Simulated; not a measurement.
CeP2

Level of theory: DFT, PBE, scalar-relativistic, no spin polarisation; plane waves to 420 eV with PAW datasets, 6×4×4 k-mesh, Gaussian smearing of 0.05 eV. The datasets are the program's generated set soft_2.

```
Ce P
1.0
     4.03438    0.00000   -0.03467
     0.00000    6.36774    0.00000
    -2.83641    0.00000    9.61224
Ce P
4 8
Direct
  0.07920 0.68317 0.86332
  0.92080 0.31683 0.13668
  0.92080 0.18317 0.63668
  0.07920 0.81683 0.36332
  0.53538 0.14561 0.32547
  0.46462 0.85439 0.67453
  0.69746 0.63259 0.55188
  0.30254 0.13259 0.94812
  0.53538 0.35439 0.82547
  0.69746 0.86741 0.05188
  0.30254 0.36741 0.44812
  0.46462 0.64561 0.17453
```

The chain of runs began from a structure of the Materials Project database, expanded in volume; all values here are this work's own. Such entries can be computed or ordered models and not known phases.

The run above is the reference. The same cell was run again with other input settings; several of them aren't fit for production, so the rows show the settings' effect and aren't properties of the material.

| keys changed | outcome | ΔE (meV/atom) | P (GPa) | gap on the mesh (eV) | cell moment (μB) | largest force component (eV/Å) | SCF iterations | rough core-seconds | new warnings |
| --- | --- | --- | --- | --- | --- | --- | --- | --- | --- |
| none (reference) | converged | 0.0 | 0.0 | metal | – | 0.002 | – | – | – |
| scf.occupations.width: 0.05 → null; scf.occupations.method: "gaussian" → "tetrahedron_uncorrected"; kpoints.mp_grid.shift: [0.5, 0.5, 0.5] | converged | 0.5 | 0.0 | metal | – | 0.007 | 13 | 40 | band table not solved further |
| scf.eigensolver.kind: "davidson"; basis.precision: "f64"; hamiltonian.hubbard: {"sites": [{"species": "Ce", "l": "f", "u_eff": 6.0}], "double_counting": "fll"} | converged | – | 2.3 | metal | – | 0.205 | 47 | 290 | filled band counts differ across k points |
| scf.occupations.width: 0.05 → null; scf.occupations.method: "gaussian" → "tetrahedron_uncorrected" | converged | 0.9 | 0.0 | metal | – | 0.009 | 13 | 60 | band table not solved further |
| scf.algorithm: "density_mixing" | converged | 0.0 | 0.0 | metal | – | 0.002 | 9 | 40 | – |
| basis.ecutrho_ratio: 4 → 9 | converged | 0.0 | 0.0 | metal | – | 0.002 | 9 | 40 | – |

ΔE is the energy with the smearing extrapolated to zero. It is left out where the change alters the Hamiltonian or the spin treatment. The varied runs start from atomic densities (corrected by the program's trained start where that serves), with the default search for lower states unless a row changes it.

Problem. What happens with these changes: hamiltonian.xc: "pbe" → "r2scan"; hamiltonian.dispersion: "d3bj"?

Solution. outcome converged, P (GPa) -1.8, gap on the mesh (eV) metal, largest force component (eV/Å) 0.198, SCF iterations 14, rough core-seconds 180, new warnings cutoff below recommended; dispersion damping borrowed.

Problem. What happens with these changes: scf.occupations.width: 0.05 → null; scf.occupations.method: "gaussian" → "tetrahedron"; scf.algorithm: "direct_min"; accuracy: "medium"?

Solution. outcome refused, SCF iterations 0, rough core-seconds 0.1. Message: inconsistent input (scf.algorithm, scf.occupations.method): direct minimisation with tetrahedron occupations — the free energy that is minimised is that of smeared or fixed occupations, and a tetrahedron fill has neither; use a smearing scheme or fixed occupations, or the default algorithm without …

Changing scf.algorithm only steers the path to self-consistency, so the energy stays within 0.5 meV/atom.

The pair part of a dispersion correction pulls inward (a three-body part mostly pushes out), and in metals and ionic crystals with large ions it often overbinds.

2 further runs (cut off, refused for memory, with changed atoms or starts, or in doubt) are left out.

Of the reference: These numbers lack spin–orbit coupling. Spin polarisation wasn't allowed in this run, so with an open shell this may not be the ground state.

Hardware for the timed runs behind this: 4 threads of Intel Xeon at 2.8 GHz (Skylake/Cascade Lake). The hosts were shared, and the program was a development build.
